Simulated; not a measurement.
# Calculated quadrupolar parameters for LiZnPO4

The cell is a Materials Project structure (computed, not necessarily an observed phase).

```yaml
crystal:
  lattice:
    - [10.17240, 0.00000, 0.00000]
    - [0.00000, 5.03622, 0.00000]
    - [0.00000, 0.00000, 6.77432]
  atoms:
    - { symbol: Li, position: [0.65347, 0.18618, 0.71372] }
    - { symbol: Li, position: [0.84653, 0.68618, 0.21372] }
    - { symbol: Li, position: [0.34653, 0.81382, 0.21372] }
    - { symbol: Li, position: [0.15347, 0.31382, 0.71372] }
    - { symbol: Zn, position: [0.34540, 0.81389, 0.71304] }
    - { symbol: Zn, position: [0.65460, 0.18611, 0.21304] }
    - { symbol: Zn, position: [0.84540, 0.68611, 0.71304] }
    - { symbol: Zn, position: [0.15460, 0.31389, 0.21304] }
    - { symbol: P, position: [0.09449, 0.81567, 0.46300] }
    - { symbol: P, position: [0.40551, 0.31567, 0.96300] }
    - { symbol: P, position: [0.90551, 0.18433, 0.96300] }
    - { symbol: P, position: [0.59449, 0.68433, 0.46300] }
    - { symbol: O, position: [0.34107, 0.19992, 0.77298] }
    - { symbol: O, position: [0.83876, 0.29984, 0.15103] }
    - { symbol: O, position: [0.15893, 0.69992, 0.27298] }
    - { symbol: O, position: [0.66124, 0.79984, 0.65103] }
    - { symbol: O, position: [0.44611, 0.75697, 0.46620] }
    - { symbol: O, position: [0.11539, 0.12206, 0.46103] }
    - { symbol: O, position: [0.33876, 0.20016, 0.15103] }
    - { symbol: O, position: [0.65893, 0.80008, 0.27298] }
    - { symbol: O, position: [0.61539, 0.37794, 0.46103] }
    - { symbol: O, position: [0.88461, 0.87794, 0.96103] }
    - { symbol: O, position: [0.05389, 0.25697, 0.96620] }
    - { symbol: O, position: [0.16124, 0.70016, 0.65103] }
    - { symbol: O, position: [0.94611, 0.74303, 0.46620] }
    - { symbol: O, position: [0.38461, 0.62206, 0.96103] }
    - { symbol: O, position: [0.55389, 0.24303, 0.96620] }
    - { symbol: O, position: [0.84107, 0.30008, 0.77298] }
```

Atoms are numbered from 1 in the order listed; like atoms form one site, named after its first atom.

All values are calculated (DFT, r2SCAN, plane waves and PAW, scalar-relativistic, 500 eV cutoff, Γ-centred 3×5×4 k-points, Fermi–Dirac smearing 0.02 eV), not measured.

Conventions: |V_zz| ≥ |V_yy| ≥ |V_xx|, η = (V_xx − V_yy)/V_zz, C_Q = eQV_zz/h. Directions are in the Cartesian axes of the cell vectors above, for the atom listed; none is given where the gradient is under 0.02 or η is above 0.95.

Problem. What field gradients does the calculation give at each kind of site?

Solution. 

```csv
site,first atom,first shell,V_zz (10²¹ V/m²),η,"direction of V_zz (x, y, z)"
Li,1,4 O at 1.99–2.03 Å; also 3 O at 3.12–3.28 Å,0.065,0.87,0.89 -0.33 0.32
Zn,5,4 O at 1.98–2.00 Å; also 3 O at 3.12–3.29 Å,1.86,0.76,0.90 -0.33 0.28
P,9,4 O at 1.55–1.56 Å,0.39,0.85,0.03 0.25 0.97
O13,13,"1 P at 1.56 Å, 1 Zn at 1.99 Å, 1 Li at 2.03 Å; also 1 Zn at 3.12 Å, 1 Li at 3.20 Å",9.18,0.51,0.38 0.56 0.74
O14,14,"1 P at 1.56 Å, 1 Li at 1.99 Å, 1 Zn at 2.00 Å; also 1 Li at 3.12 Å, 1 Zn at 3.24 Å",8.94,0.53,-0.60 0.28 0.75
O17,17,"1 P at 1.55 Å, 1 Zn at 1.98 Å, 1 Li at 2.01 Å",9.52,0.61,0.95 -0.24 -0.22
O18,18,"1 P at 1.56 Å, 1 Zn at 1.98 Å, 1 Li at 2.00 Å; also 1 Li at 3.28 Å",9.40,0.59,0.17 0.96 -0.21
```

At O13, O14, O17 and O18 V_zz points along its shortest bond, to P (within 12°) in each case.

At this cell the r2SCAN pressure is -5 GPa, so with r2SCAN the cell would shrink if it were relaxed. The entry's cell may itself be off. The largest force is 0.4 eV/Å, so the atoms aren't at the calculated equilibrium and relaxing them would move these values. With these PAW files V_zz is typically within 2 to 3 % of all-electron values, but misses above 10 % occur on Li, Zn.

The run took 4.9 min of wall time (4.9 min of CPU time) and 1.4 GiB at its peak, on 1 thread of Arm Neoverse V1 (aarch64; 8 cores open to the job, memory cap 2.5 GiB, no GPU), a shared host with a load of 2.4 a core.
